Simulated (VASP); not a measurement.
The system is TaP.

```
CELL_PARAMETERS angstrom
-1.66250 1.66250 5.70070
1.66250 -1.66250 5.70070
1.66250 1.66250 -5.70070
ATOMIC_POSITIONS crystal
Ta 0.74958 0.24958 0.50000
Ta 0.99958 0.99958 0.00000
P 0.16642 0.66642 0.50000
P 0.41642 0.41642 0.00000
```

The cell is a database's computed one.

* Program: VASP 6.6.1
* Task: relaxation of cell and atoms
* Functional: PBE
* Dispersion: D3(BJ)
* Potentials or basis: VASP PAW PBE potentials, release 64 (Ta_pv, P)
* Cutoff: 600 eV
* k mesh: 16 × 16 × 16
* Occupations: methfessel-paxton, width 0.1 eV
* Spin: no spin polarisation

At the start: pressure -4.4 GPa; volume 15.76 Å³/atom.

**Question.** How do energy, volume and symmetry change on relaxing?

**Answer.** Over 9 steps the energy falls by 5.1 meV/atom and the volume is 15.42 Å³/atom (-2.1 %); space group I4_1md (No. 109, to 0.05 Å).

Step by step:
```
step  energy change (eV)  largest force (eV/Å)  pressure (GPa)  volume (Å³)
   1              0.0000                0.0110           -4.44        63.02
   2              0.0595                0.0604           10.29        59.12
   3             -0.0190                0.0249            0.01        61.71
   4             -0.0190                0.0252            0.07        61.68
   5             -0.0201                0.0352            0.06        61.66
   6             -0.0201                0.0367            0.05        61.66
   7             -0.0201                0.0377            0.05        61.65
   8             -0.0202                0.0117           -0.08        61.69
   9             -0.0202                0.0018           -0.07        61.68
```

Final structure:
```
CELL_PARAMETERS angstrom
-1.65503 1.65503 5.62924
1.65503 -1.65503 5.62924
1.65503 1.65503 -5.62924
ATOMIC_POSITIONS crystal
Ta 0.74933 0.24933 0.50000
Ta 0.99933 0.99933 0.00000
P 0.16668 0.66668 0.50000
P 0.41668 0.41668 0.00000
```

Caveat: pairwise dispersion overbinds metals, which lowers pressure and volume.

The PBE+D3(BJ) cell relaxation behind this (4 atoms in its input) needed 47 min of wall time on 2 MPI ranks of Intel Xeon Platinum 8259CL (Skylake/Cascade Lake). The command was `mpirun -np 2 vasp_std > vasp.out`. The host was shared, so the time is rough.
